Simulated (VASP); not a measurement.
Al3GaN4, 16 atoms in the cell. The typed cell holds 16 atoms: a = 6.225 Å, b = 6.225 Å, c = 6.225 Å, α = 60.00°, β = 60.00°, γ = 60.00°. The cell comes from a database or a generator and needn't be the stable form of this composition.

```yaml
Program: VASP 6.6.1
Task: single point
Functional: PBE
Potentials_or_basis: VASP PAW PBE potentials, release 64 (Al, Ga_d, N)
Cutoff: 520 eV
k_mesh: 2 × 2 × 2, shifted
Occupations: fermi-dirac, width 0.02 eV
Spin: no spin polarisation
Dipole_correction: no
Further_INCAR_settings: LREAL = Auto; ALGO = Fast; EDIFF = 1e-07; NBANDS = 56
```

Potentials or basis: VASP PAW PBE potentials, release 64 (Al, Ga_d, N).

The run is started by

```console
$ cat potpaw_PBE.64/Al/POTCAR potpaw_PBE.64/Ga_d/POTCAR potpaw_PBE.64/N/POTCAR > POTCAR
$ mpirun -np 1 vasp_std > vasp.out
```

Hardware: 1 thread of Intel(R) Xeon(R) Platinum 8488C (Sapphire Rapids) (shared host).

Question: Estimate the wall time of this run.

Answer: It took 4.5 min on 1 thread of Intel(R) Xeon(R) Platinum 8488C (Sapphire Rapids), on a shared host, peak memory 0.36 GiB. Counts: scf iterations 20, k points 16.
